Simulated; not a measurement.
# All-electron card of Sn

```yaml
crystal:
  lattice:
    - [-1.89465, 1.89465, 1.89465]
    - [1.89465, -1.89465, 1.89465]
    - [1.89465, 1.89465, -1.89465]
  atoms:
    - { symbol: Sn, position: [0.00000, 0.00000, 0.00000] }
```

The conventional cell has a = 3.789 Å, b = 3.789 Å, c = 3.789 Å, α = 90.00°, β = 90.00°, γ = 90.00°. Sn (atom 1) is surrounded by 8 Sn at 3.28 Å.

The cell is the one relaxed in the Materials Project (mp-7162), not relaxed further here; entries there can be hypothetical.

Spin–orbit coupling is left out, though it moves levels of the heavy atoms by tenths of an eV or more.

All numbers below come from DFT, r2SCAN, all-electron LAPW, scalar-relativistic.

Numerical set-up: a Γ-centred 14×14×14 k mesh, Fermi–Dirac smearing of 0.08 eV, basis error target 0.5 meV/atom, no spin polarisation.

```
Band gap        : none: bands cross the Fermi level, a metal
Volume per atom : 27.20 Å³
```

(1) Give the computed value. Pressure at this cell.

(2) Predict this quantity. Density of states at the Fermi level (0.2 eV bin).

## Answers

(1) -5.2 kbar.

(2) 0.57 states/eV per cell.

Time and hardware: the run behind this took 14 s on one thread (processor not recorded). The program was a development build.
